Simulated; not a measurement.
# CaZn$_{2}$N$_{2}$: do energies and stresses tell the same story?

The calculation used DFT PBE, scalar-relativistic, plane waves, PAW.

Plane waves to 420 eV, a k mesh through Γ of 9×9×6 on the computed 5-atom cell and Gaussian smearing (0.02 eV); no spin polarisation.

Relaxed cell: P-3m1, a = 3.472 Å, b = 3.472 Å, c = 6.043 Å, α = 90.00°, β = 90.00°, γ = 120.00°, 5 atoms in the primitive cell. Whether it is the stable form of this composition wasn't checked.

Energies at zero smearing and pressures from the stress tensor, at volumes with shape and atoms relaxed:
```csv
V (Å³/atom),E − E(first) (meV/atom),P (GPa)
11.102,0.00,20.28
11.481,-40.16,13.90
11.859,-66.41,8.49
12.238,-80.88,3.90
12.616,-85.35,0.00
12.995,-81.36,-3.31
13.373,-70.12,-6.12
13.878,-45.81,-9.21
```

Question: Check P = −dE/dV between neighbouring volumes, and get the bulk modulus from the pressures alone.

Answer: With 1 eV/Å³ = 160.2 GPa:
```csv
middle V (Å³/atom),−ΔE/ΔV (GPa),mean P (GPa)
11.292,16.999,17.089
11.670,11.113,11.191
12.048,6.128,6.194
12.427,1.891,1.951
12.805,-1.692,-1.654
13.184,-4.757,-4.713
13.625,-7.718,-7.665
```

The two differ by 0.09 GPa at most. The mean of two end pressures misses the average over a step by about ΔV² P″/12, up to 0.09 GPa here; with that taken off 0.01 GPa remains. Around V = 12.616 Å³/atom, the two neighbours give B = −V ΔP/ΔV = 12.616 × 7.21 / 0.757 = 120.2 GPa, against B0 = 119.4 GPa from the Birch–Murnaghan fit of the energies.

Wall time of the runs with 5 atoms in the input, where recorded: PBE fixed-volume relaxation (7 runs), 16 to 20 s each on one thread (processor not recorded); PBE cell relaxation, 46 s on 2 threads of Arm Neoverse V1; PBE single point, 56 s on one thread (processor not recorded). This isn't a like-for-like benchmark. Some hosts were shared with other jobs. The program was a development build.
